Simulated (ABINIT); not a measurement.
A run of ABINIT 10.8.3 (patched build) is set up as follows.

run.abi

```
# Datasets: ground state, then fixed potential
ndtset 2

# Pseudopotentials
pp_dirpath "./"
pseudos "Zr.GGA_PBE-JTH.xml, O.GGA_PBE-JTH.xml"

# Structure
acell 6.8016465252 6.8016465252 6.8016465252
rprim
     0.0000000000     0.7071067812     0.7071067812
     0.7071067812     0.0000000000     0.7071067812
     0.7071067812     0.7071067812     0.0000000000
ntypat 2
znucl 40 8
natom 3
typat 1 2 2
xred
     0.0000000000     0.0000000000     0.0000000000
     0.7500000000     0.7500000000     0.7500000000
     0.2500000000     0.2500000000     0.2500000000

# Plane-wave basis
ecut 23.0
pawecutdg 45.0

# Exchange and correlation
ixc 15

# Bands and occupations
occopt 3
tsmear 0.05 eV

# SCF cycle
nstep 100

# Output
iomode 3
prtwf 0
prteig 0
prtebands 0
enunit 1
prtden1 1
prtvha1 1
prtvclmb1 1
prtpot1 1

# Dataset 1
kptopt1 1
ngkpt1 9 9 9
nshiftk1 1
shiftk1 0.0 0.0 0.0
nband1 16
tolvrs1 1.0e-9

# Dataset 2: bands along G-X-W-K-G-L-U-W-L-K
iscf2 -2
getden2 1
nband2 20
nbdbuf2 2
tolwfr2 1.0e-12
kptopt2 -9
ndivsm2 5
prteig2 1
prtvol2 -3
kptbounds2
     0.0000000000     0.0000000000     0.0000000000
     0.5000000000     0.0000000000     0.5000000000
     0.5000000000     0.2500000000     0.7500000000
     0.3750000000     0.3750000000     0.7500000000
     0.0000000000     0.0000000000     0.0000000000
     0.5000000000     0.5000000000     0.5000000000
     0.6250000000     0.2500000000     0.6250000000
     0.5000000000     0.2500000000     0.7500000000
     0.5000000000     0.5000000000     0.5000000000
     0.3750000000     0.3750000000     0.7500000000
```

Potentials or basis: JTH PAW PBE v2.0.

Launch:

```console
$ abinit run.abi > log 2>&1
```

Question: Estimate the band gap along the path.

Answer: 3.40 eV, indirect (least direct gap 3.87 eV).

Question: Predict the band gap on the k mesh.

Answer: 3.45 eV, indirect (least direct gap 3.93 eV).

Question: What does it give for the pressure?

Answer: 7.7 GPa.

Levels at the corners of the path, in eV from the valence-band top:
| point | band 8 | band 9 | band 10 | band 11 | band 12 | band 13 | band 14 | band 15 | band 16 | band 17 |
| --- | --- | --- | --- | --- | --- | --- | --- | --- | --- | --- |
| Γ | -5.22 | -5.22 | -0.53 | -0.53 | -0.53 | 3.40 | 3.40 | 6.76 | 9.34 | 9.34 |
| X | -3.13 | -3.13 | -1.51 | -1.51 | 0.00 | 3.87 | 4.78 | 5.81 | 7.26 | 7.26 |
| W | -4.63 | -2.37 | -2.37 | -1.38 | -0.20 | 4.50 | 4.63 | 6.27 | 6.27 | 7.40 |
| K | -3.59 | -3.06 | -2.21 | -1.21 | -0.33 | 4.09 | 4.79 | 6.15 | 6.68 | 7.53 |
| Γ | -5.22 | -5.22 | -0.53 | -0.53 | -0.53 | 3.40 | 3.40 | 6.76 | 9.34 | 9.34 |
| L | -4.20 | -2.50 | -2.46 | -1.64 | -1.64 | 4.04 | 4.04 | 6.06 | 8.45 | 8.45 |
| U | -3.59 | -3.06 | -2.21 | -1.21 | -0.33 | 4.09 | 4.79 | 6.15 | 6.68 | 7.53 |
| W | -4.63 | -2.37 | -2.37 | -1.38 | -0.20 | 4.50 | 4.63 | 6.27 | 6.27 | 7.40 |
| L | -4.20 | -2.50 | -2.46 | -1.64 | -1.64 | 4.04 | 4.04 | 6.06 | 8.45 | 8.45 |
| K | -3.59 | -3.06 | -2.21 | -1.21 | -0.33 | 4.09 | 4.79 | 6.15 | 6.68 | 7.53 |

Caveat: the PAW data sets were made with another functional, which shifts forces and pressure a little. RPBE gaps usually lie below the measured ones, often by a third to a half.

Time and hardware: the RPBE band structure behind this (3 atoms in its input) took 50 s (wall time) on one thread of Arm Neoverse V2. The host was shared, so the time is rough.
